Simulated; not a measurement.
VO: strain energy, fitted

VO, Fm-3m, a = 4.453 Å. The structure is a Materials Project entry; whether it is the stable form wasn't checked. The program: PBE+U, PAW, 420 eV, Γ-centred 8×8×6 mesh on 4 atoms, Gaussian smearing 0.02 eV; U_eff V 3.25 eV; collinear spin, largest moment 2.3 μB. Series: biaxial strain in the a-b plane, c and atoms relaxed; x is the strain in per cent. The axes a, b, c are those of the computed cell (3.149, 3.149, 4.453 Å), along [1 1 0], [-1 1 0], [0 0 1] of the cell named above. y is the free energy over the unstrained cell, V0 = 11.039 Å³/atom.

```
x (%) y (meV/atom)
 -3.0         26.70
 -2.0             ?
 -1.0          2.78
  0.0          0.00
  1.0          2.47
  2.0          9.53
  3.0         20.70
```

Fit y = c2 x² + c3 x³ to the other rows, turn c2 into a modulus, and predict the missing energy.

Least squares on the rows shown. y = 2.6308 x² − 0.11172 x³. In eV per unit strain² c2 is 26.31; M is the biaxial modulus (E = M V0 ε²): 26.31 × 160.2 / (11.039) = 382 GPa. The unstrained cell keeps some stress along the strain, worth a slope of -0.06 meV/atom per %, which the form leaves out. At x = -2.0 the fit asked for gives 11.42 meV/atom. The run gave 11.45 meV/atom, so the fit is 0.03 meV/atom too low, within the rms miss on the fitted rows (0.06 meV/atom).

The state reached may not be the lowest one. The program reads another magnetic order as possibly lower. Moments started parallel, and an antiferromagnetic order may lie lower.

Timing: 14 of the runs behind this (inputs of 4 atoms) took 11 to 48 s of wall time each (median 16 s), on one thread (processor not recorded). For example: PBE+U single point, 15 s; PBE+U cell relaxation (6 runs), 34 to 48 s each. The times give a sense of scale, and aren't a controlled comparison. The program was a development build.
